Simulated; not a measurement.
## How the vibrations of Ta2C change with volume

Level of theory: DFT PBE, scalar-relativistic, plane waves, PAW. Settings: 420 eV plane-wave cutoff, Γ-centred 18×18×8 mesh, Fermi-Dirac smearing of 0.15 eV. No spin polarisation. Phonons by linear response, acoustic sum rule imposed.

Equilibrium structure at this level:
```
Ta C
1.0
     3.12286    0.00000    0.00000
    -1.56143    2.70448    0.00000
     0.00000    0.00000    4.96084
Ta C
2 1
Direct
  0.33333 0.66667 0.25263
  0.66667 0.33333 0.74737
  0.00000 0.00000 0.00000
```

In a metal, frequencies depend on the k mesh and the smearing, soft modes most. Spin–orbit coupling is left out, which can shift energies with elements as heavy as these.

Cells at 0.98 and 1.02 times the equilibrium volume were relaxed in shape and atoms as far as symmetry leaves them free; γ = −d ln ν / d ln V, modes matched by rank.

Question: Give the optical frequencies at Γ (cm⁻¹) at the three volumes and the mode Grüneisen parameters.

Answer:
```tsv
0.98 V	V	1.02 V	γ	degeneracy
128	124	120	1.69	2
219	212	205	1.62	1
643	625	608	1.37	1
661	645	629	1.21	2
```

Question: What pressures hold the two strained cells, and what bulk modulus follows?

Answer: 5.40 GPa at 0.98 V and -4.85 GPa at 1.02 V, so B = −dP/d ln V ≈ 256 GPa.

Wall time of the runs, where recorded: PBE cell relaxation (3 atoms), 44 s; PBE fixed-volume relaxation (2 runs, 3 atoms), 57 to 77 s each; PBE phonon run (3 runs), 3.1 to 3.7 min each. They ran on one thread of Intel Xeon Platinum 8488C (Sapphire Rapids). The times give a sense of scale, and aren't a controlled comparison. The hosts were shared, so the times are rough. The program was a development build.
